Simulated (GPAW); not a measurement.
Runs of GPAW 26.7.0 on SiC. Symmetry: P6_3mc, No. 186, hexagonal system. The conventional cell has a = 3.076 Å, b = 3.076 Å, c = 10.071 Å, α = 90.00°, β = 90.00°, γ = 120.00°. Si (site symmetry 3m) has 4 C at 1.88 to 1.89 Å as nearest neighbours. Si (site symmetry 3m) has 4 C at 1.88 to 1.89 Å as nearest neighbours. C (site symmetry 3m) has 4 Si at 1.88 to 1.89 Å as nearest neighbours. C (site symmetry 3m) is surrounded by 4 Si at 1.88 to 1.89 Å. The cell is a database's computed one.

```tsv
task	level	potentials or basis	cell	optimizer	fmax	max steps	older calculator (legacy_gpaw)	band path	gap on the mesh (eV)	pressure (GPa)	relaxed volume (Å³/atom)	largest force (eV/Å)
relaxation of cell and atoms	LDA	the program's PAW data sets (release 1.2.1) made for this functional, pw	relaxed	LBFGS	0.02 eV/Å	100	-	-	2.18	0.0	10.19	0.01
band structure	optB88-vdW	GPAW PAW data sets (gpaw-data 1.2.1), pw	as given	-	-	-	yes	GMKGALHA,LM,KH	(b)	-	-	0.02
relaxation of cell and atoms	RPBE+D4	the program's PAW data sets (release 1.2.1) made for this functional, pw	relaxed to 2 GPa	BFGS	0.05 eV/Å	40	-	-	2.23	2.0	-	0.02
relaxation of cell and atoms	revPBE+D3	the program's PAW data sets (release 1.2.1) made for this functional, pw	relaxed	BFGS	0.05 eV/Å	100	-	-	2.23	0.1	10.48	0.05
band structure	vdW-DF2	GPAW PAW data sets (gpaw-data 1.2.1), pw	as given	-	-	-	-	GMKGALHA,LM,KH	(a)	-	-	0.03
```

Alike in all rows: no spin polarisation; k mesh 6 × 6 × 2; cutoff (eV) 800; smearing fermi-dirac 0.05 eV.

Question: Fill in the values left out.

Answer: (a) 2.73; (b) 2.39.

Caveats: the real-space grid changes only in steps as the cell moves (some runs); the PAW data sets were made with another functional, which shifts forces and pressure a little (some runs); with rounded positions the older calculator's symmetry can spoil forces and stress (some runs).

A k mesh can miss the band edges.

Runs at the PBE level aren't shown here.

Wall times with 8 atoms in the input: revPBE+D3 cell relaxation, 55 s; LDA cell relaxation, 69 s; RPBE+D4 cell relaxation, 94 s; vdW-DF2 band structure, 2.4 min; optB88-vdW band structure, 3 min. They ran on one thread of Intel Xeon 6975P-C (Granite Rapids) or Intel Xeon Platinum 8375C (Ice Lake). The times give a sense of scale, and aren't a controlled comparison. The hosts were shared with other jobs, which can slow a run.
